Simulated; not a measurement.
# Al2O3 (P-6m2): settings compared

One crystal, Al2O3, is run at these levels: PBE, PBE+D3(BJ); tasks: relaxation of cell and atoms.

Program: an electronic-structure code. These are calculated values, not measurements. Logs are shortened: lines on timing, memory, paths and dates and some standing lists are left out, and cuts for length are marked.

### Step 1. The crystal as given

It takes space group P-6m2 (No. 187, hexagonal). Conventional cell: a = 2.884 Å, b = 2.884 Å, c = 9.337 Å, α = 90.00°, β = 90.00°, γ = 120.00°. Around Al (site symmetry 3m) lie 3 O at 1.80 Å. O (site symmetry 3m) is surrounded by 3 Al at 1.80 Å. O (site symmetry -6m2) is surrounded by 6 Al at 2.18 Å.

Measurements of this composition are mostly on another form, of space group No. 167.

### Step 2. Relaxation of cell and atoms, PBE

Contents of input.yaml:

```yaml
crystal:
  lattice:
    - [2.8843249483, 0.0, 0.0]
    - [-1.4421624742, 2.497898678, 0.0]
    - [0.0, 0.0, 9.33675446]
  atoms:
    - { symbol: Al, position: [0.0, 0.0, 0.85000767] }
    - { symbol: Al, position: [0.0, 0.0, 0.14999233] }
    - { symbol: O, position: [0.3333333333, 0.6666666667, 0.77768308] }
    - { symbol: O, position: [0.6666666667, 0.3333333333, 0.0] }
    - { symbol: O, position: [0.3333333333, 0.6666666667, 0.22231692] }
hamiltonian:
  xc: pbe
  pseudopotentials: { kind: paw }
kpoints:
  mp_grid: { grid: [8, 8, 3] }
scf:
  occupations: { method: fermi_dirac, width: 0.05 }
output:
  forces: true
  stress: true
  eigenvalues: true
relax:
  f_tol: 0.01
  max_steps: 40
  cell: { stress_tol: 0.05 }
```

Potentials or basis: built-in PAW.

On the command line:

```sh
dft run input.yaml --threads 2 --pin off --max-ram 5632MiB --backend cpu --events-out ev --progress --plain --runs-dir out
```

The program printed:

```text
Warning: RAYON_NUM_THREADS=2 ignored (pool sized by the plan → 2); use --threads N
Engine: dft, aarch64-unknown-linux-gnu
Pseudopotentials: kind: paw
Pseudopotential: Al, paw, valence charge 3, recommended cutoff 420 eV (normal), Al.paw
Pseudopotential: O, paw, valence charge 6, recommended cutoff 420 eV (normal), O.paw
Functional definition: PBE
  parameter kappa = 0.804
  parameter beta = 0.06672455060314922
  exchange = pbe_x(kappa = kappa, mu = beta*pi^2/3)
  correlation = pbe_c(beta = beta)
Crystal: 5 atoms, lattice volume = 67.269 Å³
Basis set: ecut = 420 eV, 1315 PW (Γ), exchange–correlation on 40×40×128 points (8 copies of the dense FFT grid, shifted against one another)
Bands: 17, of which v1, the nominal top of the filled ones, is band 12 counted from 1 (11 counted from 0)
Symmetry: 12 space group operations
Space group: P-6m2 (ITA 187), of the structure as read, at distance tolerance 4.1e-5 Å
k-points: 20 of 192 (time reversal used)
Non-local potential: Al, projectors of the file, l = 0: 2, l = 1: 2, l = 2: 1
Non-local potential: O, projectors of the file, l = 0: 2, l = 1: 2, l = 2: 1
PAW form: soft (Blöchl's): semilocal exchange-correlation on the pseudo side does not see the compensation charge
PAW one-centre angular grid: Al, 110 points (default); XC on 64 Gauss nodes
PAW one-centre angular grid: O, 110 points (default); XC on 64 Gauss nodes
Initial density: superposition of atomic densities (neutral atoms: chi_scale 0, normalization atom), corrected by the library's trained network
Initial wavefunctions: pseudopotential atomic-orbital guess
Functional: x = pbe(κ = 0.804, μ = 0.2195149727645171), c = pbe(β = 0.06672455060314922)
SCF iter   1: F=—  HF=-2783.799802 eV  |F-HF|=—  |Δ(HF+E_count)|=         —  Δρ=2.66e-3  dr2=1.31e-2  ethr=1.77e-3  ⟨swp⟩=7.8  Hψ=2400  notcnv=0
preconditioner: auto → none  [insulator: Δε(μ)=4.856 eV  Ē_g=15.938 eV  σ=0.050 eV  W_gap=1.00  n_scr=6 (ndim 8)  ℏωp=22.2 eV  f_vac=0.285  D(μ)=0.00/eV (n_scr^D=0)  ε∞_Penn≈2.9]
SCF iter   2: F=—  HF=-2783.800080 eV  |F-HF|=—  |Δ(HF+E_count)|=   2.78e-4  Δρ=2.73e-3  dr2=5.25e-3  ethr=5.45e-5  ⟨swp⟩=3.2  Hψ=809  notcnv=0  defer=20
SCF iter   3: F=—  HF=-2783.799911 eV  |F-HF|=—  |Δ(HF+E_count)|=   1.69e-4  Δρ=8.73e-4  dr2=4.89e-4  ethr=2.19e-5  ⟨swp⟩=2.2  Hψ=559  notcnv=0  defer=20
SCF iter   4: F=—  HF=-2783.801282 eV  |F-HF|=—  |Δ(HF+E_count)|=   1.37e-3  Δρ=3.30e-4  dr2=6.60e-5  ethr=2.04e-6  ⟨swp⟩=3.3  Hψ=687  notcnv=0  defer=20
SCF iter   5: F=—  HF=-2783.801235 eV  |F-HF|=—  |Δ(HF+E_count)|=   4.67e-5  Δρ=6.65e-5  dr2=1.83e-6  ethr=2.75e-7  ⟨swp⟩=2.6  Hψ=625  notcnv=0  defer=20
SCF iter   6: F=—  HF=-2783.801235 eV  |F-HF|=—  |Δ(HF+E_count)|=   1.14e-7  Δρ=1.27e-5  dr2=1.49e-7  ethr=7.62e-9  ⟨swp⟩=2.7  Hψ=640  notcnv=0  defer=20
SCF iter   7: F=-2783.801235 eV  HF=-2783.801235 eV  |F-HF|=3.82e-9  |Δ(HF+E_count)|=   2.99e-8  Δρ=3.41e-6  dr2=6.66e-9  ethr=4.17e-10  ⟨swp⟩=11.4  Hψ=1901  notcnv=0
SCF 1 converged in 7 iterations: F = -2783.801235 eV  dr2 = 6.66e-9
relax step   1: F+E_penalty+E_count = -2783.80123506 eV  Δ(F+E_penalty+E_count) = +0.000e0 eV  max|allowed force component| = 4.199e-2 eV/Å  Δτ_max = 0.0000 Å  P = +0.076 GPa  Ω = 67.269 Å³  (7 SCF iters, dr2 threshold 1.00e-7 eV, accepted)
Crystal: 5 atoms, lattice volume = 67.145 Å³
Initial density: handed on by an earlier stage of this run
Initial wavefunctions: those handed on with the density
iter 1 solved again at ethr=5.72e-7 eV; its pass at ethr=3.10e-3 eV (dr2=1.37e-4 eV) is discarded
SCF iter   1: F=—  HF=-2783.801864 eV  |F-HF|=—  |Δ(HF+E_count)|=         —  Δρ=4.70e-4  dr2=1.44e-4  ethr=5.72e-7  ⟨swp⟩=2.4  Hψ=2152  notcnv=0
preconditioner: auto → none  [insulator: Δε(μ)=4.802 eV  Ē_g=15.914 eV  σ=0.050 eV  W_gap=1.00  n_scr=6 (ndim 8)  ℏωp=22.2 eV  f_vac=0.283  D(μ)=0.00/eV (n_scr^D=0)  ε∞_Penn≈2.9]
SCF iter   2: F=—  HF=-2783.801834 eV  |F-HF|=—  |Δ(HF+E_count)|=   3.01e-5  Δρ=2.41e-4  dr2=2.68e-5  ethr=5.72e-7  ⟨swp⟩=2.0  Hψ=501  notcnv=0
SCF iter   3: F=—  HF=-2783.801770 eV  |F-HF|=—  |Δ(HF+E_count)|=   6.41e-5  Δρ=1.47e-4  dr2=9.94e-6  ethr=1.12e-7  ⟨swp⟩=2.6  Hψ=573  notcnv=0
SCF iter   4: F=—  HF=-2783.801769 eV  |F-HF|=—  |Δ(HF+E_count)|=   1.15e-6  Δρ=5.89e-5  dr2=1.17e-6  ethr=4.14e-8  ⟨swp⟩=2.6  Hψ=534  notcnv=0
SCF iter   5: F=-2783.801769 eV  HF=-2783.801769 eV  |F-HF|=9.34e-9  |Δ(HF+E_count)|=   1.37e-8  Δρ=1.86e-5  dr2=9.88e-8  ethr=4.59e-10  ⟨swp⟩=5.2  Hψ=1944  notcnv=0
SCF 2 converged in 5 iterations: F = -2783.801769 eV  dr2 = 9.88e-8
relax step   2: F+E_penalty+E_count = -2783.80176881 eV  Δ(F+E_penalty+E_count) = -5.337e-4 eV  max|allowed force component| = 1.932e-2 eV/Å  Δτ_max = 0.0049 Å  P = +0.060 GPa  Ω = 67.145 Å³  energy of the carried Pulay correction = +4.189e-4 eV  (5 SCF iters, dr2 threshold 1.10e-7 eV, accepted)
Crystal: 5 atoms, lattice volume = 67.069 Å³
iter 1 solved again at ethr=3.08e-7 eV; its pass at ethr=3.10e-3 eV (dr2=7.40e-5 eV) is discarded
SCF iter   1: F=—  HF=-2783.802124 eV  |F-HF|=—  |Δ(HF+E_count)|=         —  Δρ=3.29e-4  dr2=6.66e-5  ethr=3.08e-7  ⟨swp⟩=3.0  Hψ=2369  notcnv=0
preconditioner: auto → none  [insulator: Δε(μ)=4.791 eV  Ē_g=15.912 eV  σ=0.050 eV  W_gap=1.00  n_scr=6 (ndim 8)  ℏωp=22.2 eV  f_vac=0.282  D(μ)=0.00/eV (n_scr^D=0)  ε∞_Penn≈2.9]
SCF iter   2: F=—  HF=-2783.802058 eV  |F-HF|=—  |Δ(HF+E_count)|=   6.59e-5  Δρ=1.61e-4  dr2=1.21e-5  ethr=2.77e-7  ⟨swp⟩=2.0  Hψ=492  notcnv=0
SCF iter   3: F=—  HF=-2783.802056 eV  |F-HF|=—  |Δ(HF+E_count)|=   1.80e-6  Δρ=1.04e-4  dr2=5.20e-6  ethr=5.02e-8  ⟨swp⟩=2.6  Hψ=574  notcnv=0
SCF iter   4: F=—  HF=-2783.802055 eV  |F-HF|=—  |Δ(HF+E_count)|=   6.23e-7  Δρ=3.74e-5  dr2=3.47e-7  ethr=2.17e-8  ⟨swp⟩=2.5  Hψ=534  notcnv=0
SCF iter   5: F=-2783.802055 eV  HF=-2783.802055 eV  |F-HF|=3.98e-9  |Δ(HF+E_count)|=   7.93e-8  Δρ=8.74e-6  dr2=1.82e-8  ethr=1.19e-10  ⟨swp⟩=5.0  Hψ=1933  notcnv=0
SCF 3 converged in 5 iterations: F = -2783.802055 eV  dr2 = 1.82e-8
relax step   3: F+E_penalty+E_count = -2783.80205531 eV  Δ(F+E_penalty+E_count) = -2.865e-4 eV  max|allowed force component| = 1.321e-2 eV/Å  Δτ_max = 0.0031 Å  P = -0.010 GPa  Ω = 67.069 Å³  energy of the carried Pulay correction = +6.737e-4 eV  (5 SCF iters, dr2 threshold 2.85e-8 eV, accepted)
Crystal: 5 atoms, lattice volume = 67.021 Å³
iter 1 solved again at ethr=9.70e-8 eV; its pass at ethr=3.10e-3 eV (dr2=2.33e-5 eV) is discarded
SCF iter   1: F=—  HF=-2783.802278 eV  |F-HF|=—  |Δ(HF+E_count)|=         —  Δρ=2.18e-4  dr2=2.34e-5  ethr=9.70e-8  ⟨swp⟩=2.5  Hψ=2250  notcnv=0
preconditioner: auto → none  [insulator: Δε(μ)=4.790 eV  Ē_g=15.912 eV  σ=0.050 eV  W_gap=1.00  n_scr=6 (ndim 8)  ℏωp=22.2 eV  f_vac=0.282  D(μ)=0.00/eV (n_scr^D=0)  ε∞_Penn≈3.0]
SCF iter   2: F=—  HF=-2783.802229 eV  |F-HF|=—  |Δ(HF+E_count)|=   4.82e-5  Δρ=1.13e-4  dr2=4.53e-6  ethr=9.70e-8  ⟨swp⟩=2.1  Hψ=511  notcnv=0
SCF iter   3: F=—  HF=-2783.802228 eV  |F-HF|=—  |Δ(HF+E_count)|=   1.94e-6  Δρ=6.53e-5  dr2=1.97e-6  ethr=1.89e-8  ⟨swp⟩=2.6  Hψ=640  notcnv=0
SCF iter   4: F=—  HF=-2783.802227 eV  |F-HF|=—  |Δ(HF+E_count)|=   1.15e-7  Δρ=2.33e-5  dr2=2.38e-7  ethr=8.21e-9  ⟨swp⟩=2.5  Hψ=550  notcnv=0
SCF iter   5: F=-2783.802227 eV  HF=-2783.802227 eV  |F-HF|=2.09e-9  |Δ(HF+E_count)|=   3.82e-8  Δρ=6.20e-6  dr2=9.49e-9  ethr=4.55e-11  ⟨swp⟩=5.0  Hψ=1918  notcnv=0
SCF 4 converged in 5 iterations: F = -2783.802227 eV  dr2 = 9.49e-9
relax step   4: F+E_penalty+E_count = -2783.80222736 eV  Δ(F+E_penalty+E_count) = -1.720e-4 eV  max|allowed force component| = 4.209e-3 eV/Å  Δτ_max = 0.0019 Å  P = -0.018 GPa  Ω = 67.021 Å³  energy of the carried Pulay correction = +8.352e-4 eV  (5 SCF iters, dr2 threshold 1.09e-8 eV, accepted)
Initial wavefunctions: pseudopotential atomic-orbital guess (no wavefunctions were taken with the density)
iter 1 solved again at ethr=2.68e-7 eV; its pass at ethr=3.10e-3 eV (dr2=6.44e-5 eV) is discarded
SCF iter   1: F=—  HF=-2783.801159 eV  |F-HF|=—  |Δ(HF+E_count)|=         —  Δρ=4.29e-5  dr2=1.78e-7  ethr=2.68e-7  ⟨swp⟩=3.5  Hψ=3381  notcnv=0
preconditioner: auto → none  [insulator: Δε(μ)=4.788 eV  Ē_g=15.912 eV  σ=0.050 eV  W_gap=1.00  n_scr=6 (ndim 8)  ℏωp=22.2 eV  f_vac=0.282  D(μ)=0.00/eV (n_scr^D=0)  ε∞_Penn≈3.0]
SCF iter   2: F=—  HF=-2783.801117 eV  |F-HF|=—  |Δ(HF+E_count)|=   4.17e-5  Δρ=1.97e-5  dr2=4.46e-8  ethr=7.42e-10  ⟨swp⟩=3.0  Hψ=715  notcnv=0
SCF iter   3: F=—  HF=-2783.801118 eV  |F-HF|=—  |Δ(HF+E_count)|=   6.64e-8  Δρ=7.72e-6  dr2=1.23e-8  ethr=1.86e-10  ⟨swp⟩=2.2  Hψ=557  notcnv=0
SCF iter   4: F=—  HF=-2783.801118 eV  |F-HF|=—  |Δ(HF+E_count)|=   7.10e-9  Δρ=2.27e-6  dr2=2.57e-9  ethr=5.13e-11  ⟨swp⟩=2.0  Hψ=572  notcnv=0
SCF iter   5: F=—  HF=-2783.801118 eV  |F-HF|=—  |Δ(HF+E_count)|=  4.61e-10  Δρ=6.31e-7  dr2=9.44e-11  ethr=1.07e-11  ⟨swp⟩=2.2  Hψ=520  notcnv=0
SCF iter   6: F=-2783.801118 eV  HF=-2783.801118 eV  |F-HF|=1.64e-11  |Δ(HF+E_count)|=  8.09e-11  Δρ=2.10e-7  dr2=3.36e-11  ethr=1.00e-12  ⟨swp⟩=7.0  Hψ=1790  notcnv=0
SCF 5 converged in 6 iterations: F = -2783.801118 eV  dr2 = 3.36e-11
relax step   5: F+E_penalty+E_count = -2783.80111757 eV  Δ(F+E_penalty+E_count) = +1.110e-3 eV  max|allowed force component| = 4.331e-3 eV/Å  Δτ_max = 0.0000 Å  P = -0.043 GPa  Ω = 67.021 Å³  stress off target by 4.45e-2 GPa  SCF on the basis re-selected at this cell (its energy is not comparable with the rows above)  (6 SCF iters)
basis re-selected at this cell: Δ(F+E_penalty+E_count) = +1.110e-3 eV, ΔP = -0.025 GPa vs the last step (what re-selecting the basis moved, of the pressure what is left beyond the Pulay correction that the steps carried, after the strain that the cell walked since its last selection, with what the two solves' SCF thresholds leave and, on support functions, any second-order correction that the steps lacked; it is no measure of the basis error at this ecutwfc). This SCF's stress stands 4.45e-2 GPa from its target on what of the cell is left free (relax.cell.stress_tol is 5.00e-2 GPa) and its largest allowed force component is 4.33e-3 eV/Å (relax.f_tol is 1.00e-2 eV/Å): within both
SCF converged after 6 iterations
Free energy (F): -2783.801118 eV
Harris-Foulkes:  -2783.801118 eV  (|F-HF|=1.64e-11)
Internal energy: -2783.801118 eV  (E = F + TS)
E sigma→0 (E₀):  -2783.801118 eV
Fermi energy:    4.399981 eV
--- Per-component energies (eV) ---
  E_band       = -100.406976
  E_kinetic    = 585.710287
  E_local      = -2565.378459  (includes V_loc(G=0)·N_el)
  E_nonlocal   = 162.271809
  E_hartree    = 1089.531158
  E_xc         = -305.145450
  E_vxc        = -346.183325  (∫ρ·V_xc dr)
  E_paw        = -1410.191316  (= ΣΔE_a)
  E_vpaw       = -115.897127  (= ΣTr[D̂ρ^β])
  E_aug_tail   = 0.007546  (compensation charges beyond the density's cutoff)
  E_ewald      = -340.606693
  E_smearing   = -0.000000  (= −TS)
  E_closure    = 0.000000  (closes the sum)
  Σ components = -2783.801118   (vs F -2783.801118, Δ=0.00e0)
--- Forces (eV/Å), atoms counted from 1 ---
  atom   1  Al    -0.00000000     0.00000000    -0.00433145
  atom   2  Al    -0.00000000     0.00000000     0.00433145
  atom   3  O      0.00000000    -0.00000000     0.00407991
  atom   4  O     -0.00000000    -0.00000000     0.00000000
  atom   5  O      0.00000000    -0.00000000    -0.00407991
  max |Σ_I F_I| component: 2.04e-16 eV/Å
--- Stress (GPa, compression-positive) ---
       -0.044547      -0.000000       0.000000
       -0.000000      -0.044547       0.000000
        0.000000       0.000000      -0.039222
  P = ⅓ Tr σ = -0.0428 GPa (-0.428 kbar)
--- Band table (eV; the first three rows and the last of 20) ---
  k-point 0: bands = ["-16.7311", "-15.7153", "-14.5538", "-3.0273", "-0.1884", "0.4690", "0.4690", "0.6951", "0.6951", "1.4137", "1.4137", "1.6984", "6.7132", "9.3414", "9.7399", "11.0960", "14.8717"]
  k-point 1: bands = ["-16.7310", "-15.7156", "-14.5535", "-3.0317", "-0.1614", "0.4689", "0.4689", "0.6948", "0.6948", "1.4136", "1.4136", "1.6605", "6.8198", "8.9812", "9.8913", "11.3290", "14.7281"]
  k-point 2: bands = ["-16.5438", "-15.5761", "-14.4869", "-2.9253", "-0.6710", "-0.0115", "0.0300", "0.2854", "0.5809", "0.9949", "1.3589", "1.8981", "7.5552", "9.7574", "10.2612", "11.6047", "14.6304"]
  k-point 19: bands = ["-14.6894", "-14.5272", "-14.4204", "-3.5706", "-3.2626", "-2.0647", "-1.8434", "-1.7369", "-0.5803", "0.4345", "0.9925", "1.8577", "11.2881", "11.4629", "12.4586", "13.7994", "14.5647"]
--- Relaxed structure (4 steps of the walk, 4 accepted, 1 SCFs on fresh bases) ---
  F+E_penalty+E_count = -2783.80111757 eV   max|allowed force component| = 4.331e-3 eV/Å   (the final SCF, on the basis selected at the relaxed cell)
  cell:  # Å, volume = 67.0214 Å³
    - [2.8840316573691105, 2.88645674804368e-11, 0.0]
    - [-1.4420158287095528, 2.4976446805857555, 0.0]
    - [0.0, 0.0, 9.304285775975966]
  atoms:
    - { symbol: Al, position: [-1.4802973661453342e-17, -2.3684757860264058e-17, 0.8495001207095344] }
    - { symbol: Al, position: [-1.4802973661453342e-17, -2.3684757860264058e-17, 0.15049987929046565] }
    - { symbol: O, position: [0.3333333333333333, 0.6666666666666667, 0.7766183083032615] }
    - { symbol: O, position: [0.6666666666666669, 0.33333333333333337, 2.7869268974705493e-20] }
    - { symbol: O, position: [0.3333333333333333, 0.6666666666666667, 0.2233816916967386] }
```

It took 6.8 s on 2 threads of Arm Neoverse V2, shared host; peak memory 0.32 GiB.

What came out:

```yaml
Free_energy: -2783.8011 eV
Relaxed_volume: 13.40 Å³/atom
Relaxed_cell: a = 2.884 Å, b = 2.884 Å, c = 9.304 Å, α = 90.00°, β = 90.00°, γ = 120.00°
Space_group_after_relaxing_to_0.05_Å: P-6m2 (No. 187)
Energy_gained_by_relaxing: 0.0 meV/atom
Ionic_steps: 5
Pressure_after_relaxing: 0.0 GPa
Largest_force_after_relaxing: 0.004 eV/Å
Band_gap_on_the_k_mesh: 4.79 eV, indirect (least direct gap 5.01 eV)
```

Forces on the atoms (eV/Å):
```
Al   0.000  0.000 -0.004
Al   0.000  0.000  0.004
O    0.000  0.000  0.004
O    0.000  0.000  0.000
O    0.000  0.000 -0.004
```

The path:
```tsv
step	energy change (eV)	largest force (eV/Å)	volume (Å³)
1	0.0000	0.0420	67.27
2	-0.0005	0.0193	67.14
3	-0.0008	0.0132	67.07
4	-0.0010	0.0042	67.02
5	0.0001	0.0043	67.02
```

Final structure:
```
Al O
1.0
     2.88403    0.00000    0.00000
    -1.44202    2.49764    0.00000
     0.00000    0.00000    9.30429
Al O
2 3
Direct
  0.00000 0.00000 0.84950
  0.00000 0.00000 0.15050
  0.33333 0.66667 0.77662
  0.66667 0.33333 0.00000
  0.33333 0.66667 0.22338
```

Caveat: odd divisions of the mesh miss points on the zone boundary, where band edges often lie, so the gap on the mesh can be too wide; the plane-wave basis is chosen anew once the cell has moved, so the energies of steps on either side of that aren't comparable; the pressure holds a Pulay correction of +0.5 GPa for the finite cutoff.

### Step 3. Relaxation of cell and atoms, PBE+D3(BJ)

input.yaml: that of step 2 with these lines changed.

```diff
@@ -14,2 +14,3 @@
   pseudopotentials: { kind: paw }
+  dispersion: d3bj
 kpoints:
@@ -22,2 +23,6 @@
   eigenvalues: true
+  write_density: true
+  write_potential: true
+  elf: true
+  volumetric_format: npy
 relax:
```

Potentials or basis: built-in PAW.

On the command line:

```sh
dft run input.yaml --threads 2 --pin off --max-ram 5632MiB --backend cpu --events-out ev --progress --plain --runs-dir out
```

Wall time 29 s (2 threads of Arm Neoverse V2, shared host); peak memory 0.33 GiB.

The run converged. Its results:

```yaml
Free_energy: -2784.7353 eV
Relaxed_volume: 10.39 Å³/atom
Relaxed_cell: a = 2.867 Å, b = 2.867 Å, c = 7.298 Å, α = 90.00°, β = 90.00°, γ = 120.00°
Space_group_after_relaxing_to_0.05_Å: P-6m2 (No. 187)
Energy_gained_by_relaxing: 20.0 meV/atom
Ionic_steps: 19
Pressure_after_relaxing: 0.0 GPa
Band_gap_on_the_k_mesh: 4.58 eV, indirect (least direct gap 4.69 eV)
```

Step by step:
```
step  energy change (eV)  largest force (eV/Å)  volume (Å³)
   1              0.0000                0.1051        67.27
   2             -0.0119                0.0463        65.89
   3             -0.0266                0.0932        63.42
   4             -0.0453                0.0930        60.14
   5             -0.0720                0.1282        57.03
   6             -0.0998                0.1499        53.84
   7             -0.1018                0.1031        54.21
   8             -0.1109                0.0174        52.94
   9             -0.1111                0.0279        52.88
  10             -0.1117                0.0098        52.76
  11             -0.1115                0.0006        52.81
  12             -0.0983                0.0002        52.81
  13             -0.1041                0.0143        51.70
  14             -0.1032                0.0028        52.01
  15             -0.1029                0.0009        52.09
  16             -0.0999                0.0009        52.09
  17             -0.1002                0.0003        52.03
  18             -0.1005                0.0015        51.96
  19             -0.0999                0.0015        51.96
```

Final structure:
```cif
data_structure
_symmetry_space_group_name_H-M 'P 1'
_symmetry_Int_Tables_number 1
_cell_length_a 2.8673
_cell_length_b 2.8673
_cell_length_c 7.2979
_cell_angle_alpha 90.000
_cell_angle_beta 90.000
_cell_angle_gamma 120.000
_cell_volume 51.96
loop_
_atom_site_label
_atom_site_type_symbol
_atom_site_fract_x
_atom_site_fract_y
_atom_site_fract_z
_atom_site_occupancy
Al1 Al 0.00000 0.00000 0.80927 1
Al2 Al 0.00000 0.00000 0.19073 1
O1 O 0.33333 0.66667 0.71593 1
O2 O 0.66667 0.33333 0.00000 1
O3 O 0.33333 0.66667 0.28407 1
```

Levels at points of the mesh, in eV from the valence-band top:
```tsv
k point	band 9	band 10	band 11	band 12	band 13	band 14	band 15	band 16
(0.00, 0.00, 0.00)	-1.41	-0.77	-0.77	-0.12	4.58	7.56	8.37	11.78
(0.00, -0.50, 0.00)	-2.13	-1.26	-1.02	-0.85	7.61	8.75	8.95	11.26
```

Caveat: the volume moved by over 15 %; odd divisions of the mesh miss points on the zone boundary, where band edges often lie, so the gap on the mesh can be too wide; the plane-wave basis is chosen anew once the cell has moved, so the energies of steps on either side of that aren't comparable; the pressure holds a Pulay correction of +0.7 GPa for the finite cutoff. A k mesh can miss the band edges.
